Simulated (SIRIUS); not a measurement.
## TiRh in SIRIUS: convergence with k mesh

Crystal: TiRh.

```
Rh Ti
1.0
     3.11520    0.00000    0.00000
     0.00000    3.11520    0.00000
     0.00000    0.00000    3.11520
Rh Ti
1 1
Cartesian
  0.0000 0.0000 0.0000
  1.5576 1.5576 1.5576
```

The cell comes from a database or a generator and needn't be the stable form of this composition.

```yaml
Program: SIRIUS 7.12.0
Task: convergence study
Functional: PBE
Potentials_or_basis: all-electron FP-LAPW
Cutoff: 183 eV
Basis: apw+lo standard
k_mesh: 1 × 1 × 1
Occupations: fermi-dirac, width 0.05 eV
Spin: no spin polarisation
```

These are the settings of the first run; the series varies k mesh, with any setting tied to it.

Hardware: 1 thread of Arm Neoverse V1, with other jobs on the host.

```csv
k mesh,"energy less the tightest run, at zero smearing (meV/atom)",SCF cycles,CPU time (s),peak memory (GiB)
1 × 1 × 1,-3422.55,22,75,0.34
3 × 3 × 3,-118.06,11,53,0.34
4 × 4 × 4,26.11,11,63,0.36
5 × 5 × 5,-4.50,11,63,0.36
7 × 7 × 7,4.97,12,72,0.39
9 × 9 × 9,1.30,9,72,0.43
11 × 11 × 11,0.00,9,85,0.48
```

Not settled before the last step: the energy (to 1 meV/atom). Meshes of other sizes hit other points, so gaps and Fermi surfaces needn't settle smoothly. The tightest run that finished is the yardstick and may itself not be fully converged.
